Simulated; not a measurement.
Here is a calculation.

Contents of input.yaml:

```yaml
crystal:
  lattice:
    - [3.4409792069, 0.0, 0.0]
    - [-1.7204896035, 2.979975407, 0.0]
    - [0.0, 0.0, 24.34789598]
  atoms:
    - { symbol: In, position: [0.33333333, 0.66666666, 0.30803483] }
    - { symbol: Se, position: [0.33333333, 0.66666666, 0.4320148478] }
    - { symbol: Ta, position: [0.66666667, 0.33333334, 0.5] }
    - { symbol: Se, position: [0.33333333, 0.66666666, 0.5679851522] }
    - { symbol: In, position: [0.33333333, 0.66666666, 0.69196517] }
hamiltonian:
  xc: pbe
  pseudopotentials: { kind: nc }
kpoints:
  mp_grid: { grid: [9, 9, 1] }
  band_path:
    path:
      - [0.0, 0.0, 0.0]
      - [0.5, 0.0, 0.0]
      - [0.3333333333, 0.3333333333, 0.0]
      - [0.0, 0.0, 0.0]
    npoints: 14
scf:
  occupations: { method: fermi_dirac, width: 0.05 }
  n_extra_bands: 12
output:
  forces: true
  eigenvalues: true
  fatbands: false
efield:
  axis: 3
  dipole_correction: true
  ramp_width: 0.04
```

Potentials or basis: NC.

Command:

```bash
$ dft run input.yaml --threads 4 --pin off --max-ram 11264MiB --backend cpu --events-out ev --progress --plain --runs-dir out
```

Predict the dipole across the slab.

0.000 e·Å.

What does it give for the work function of the lower face?

3.43 eV.

Estimate the work function of the upper face.

3.44 eV.

Levels at the corners of the path, in eV from the Fermi level:
```csv
point,band 40,band 41,band 42,band 43,band 44,band 45
Γ,-1.38,-1.38,-0.83,0.93,1.27,2.79
M,-1.90,-1.67,-1.54,-1.51,-0.74,2.89
K,-1.95,-1.43,-0.16,-0.05,0.01,0.11
Γ,-1.38,-1.38,-0.83,0.93,1.27,2.79
```

Caveat: spin-orbit coupling is left out, which moves the levels of the heavy elements.

The PBE band structure behind this (5 atoms in its input) took 59 s of wall time on 4 threads of Arm Neoverse V1, with a peak memory of 2.3 GiB. The host was shared, and the program was a development build.
